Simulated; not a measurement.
**MgAu: a hydrostatic pressure series**

One table from this session's results is given with a row withheld; the runs are named, their logs left out.

Program: an electronic-structure code. Level of theory: DFT r2SCAN, scalar-relativistic, plane waves, PAW. These are calculated values, not measurements.

1 further run of the same task is left out (set aside as unsound or not needed).

### The structure to begin with

The structure is cubic, space group Pm-3m (No. 221). The conventional cell has a = 3.272 Å, b = 3.272 Å, c = 3.272 Å, α = 90.00°, β = 90.00°, γ = 90.00°. Around Mg (site symmetry m-3m) lie 8 Au at 2.83 Å. Around Au (site symmetry m-3m) lie 8 Mg at 2.83 Å.

Structure file:

```xyz
2
Lattice="3.2715 0.0000 0.0000 0.0000 3.2715 0.0000 0.0000 0.0000 3.2715" Properties=species:S:1:pos:R:3 pbc="T T T"
Mg    1.6358    1.6358    1.6358
Au    0.0000    0.0000    0.0000
```

It is the result of an earlier relaxation at this level (volume 17.51 Å³/atom; gap on the mesh: none (metal)).

The first run:

The input, input.yaml:

```yaml
crystal:
  lattice:
    - [3.2820885735, 0.0, 0.0]
    - [0.0, 3.2820885735, 0.0]
    - [0.0, 0.0, 3.2820885735]
  atoms:
    - { symbol: Mg, position: [0.5, 0.5, 0.5] }
    - { symbol: Au, position: [0.0, 0.0, 0.0] }
basis:
  ecutwfc: 500
kpoints:
  mp_grid: { grid: [14, 14, 14] }
hamiltonian:
  xc: r2scan
scf:
  occupations: { method: gaussian, width: 0.1 }
output:
  forces: true
  stress: true
  eigenvalues: true
relax:
  adjacent_minimum: "off"
  f_tol: 0.008
  max_steps: 50
  cell: { stress_tol: 0.08, p_target: -1.0 }
```

Launch:

```
dft run input.yaml --threads 1 --pin off --max-ram 2560MiB --backend cpu --events-out ev --progress --plain --runs-dir out
```

Among the steps run: Relaxing at -1 GPa; Relaxing at 1 GPa; Target pressure 4 GPa; Target pressure 12 GPa; Relaxing at 25 GPa; 50 GPa; 90 GPa.

One table of the session follows, with a row left open; its other results are not shown here.

It belongs to the step «Volume, cell and gap against pressure». Lengths are those of the vectors of the cell that was run:

| P (GPa) | V (Å³/atom) | a (Å) | b (Å) | c (Å) | ΔH (eV/atom) |
| --- | --- | --- | --- | --- | --- |
| -1 | 17.70 | 3.284 | 3.284 | 3.284 | -0.110 |
| 0 | 17.51 | 3.272 | 3.272 | 3.272 | 0.000 |
| 1 | 17.33 | 3.261 | 3.261 | 3.261 | 0.109 |
| 4 | 16.83 | 3.229 | 3.229 | 3.229 | 0.428 |
| 12 | 15.81 | 3.162 | 3.162 | 3.162 | 1.242 |
| 25 | ? | ? | ? | ? | ? |
| 50 | 13.25 | 2.982 | 2.982 | 2.982 | 4.645 |
| 90 | 11.89 | 2.876 | 2.876 | 2.876 | 7.768 |

**Question.** Estimate the row for P (GPa) = 25.

Worked estimate for «V (Å³/atom)». A straight line through the neighbours (12, 15.81) and (50, 13.25) gives 15.81 + (13.25 − 15.81) × (25 − 12) / (50 − 12) = 14.93; a parabola fitted to 4 rows on both sides gives 14.85.

The run gave: V (Å³/atom): 14.67; a (Å): 3.084; b (Å): 3.084; c (Å): 3.084; ΔH (eV/atom): 2.475. In «V (Å³/atom)» the line misses by +0.26 and the parabola by +0.18.

ΔH is E + PV over the energy at zero pressure; a, b and c are the vectors of the computed cell. 

To keep in mind: Other structures may take over in this range; these runs cannot find them.

Cost: 8 timed runs behind this (inputs of 2 atoms) needed 18 to 40 s of wall time each (median 33 s), on one thread of Arm Neoverse V1. For example: r2SCAN cell relaxation, 36 s. The hosts were shared with other jobs. The program was a development build.
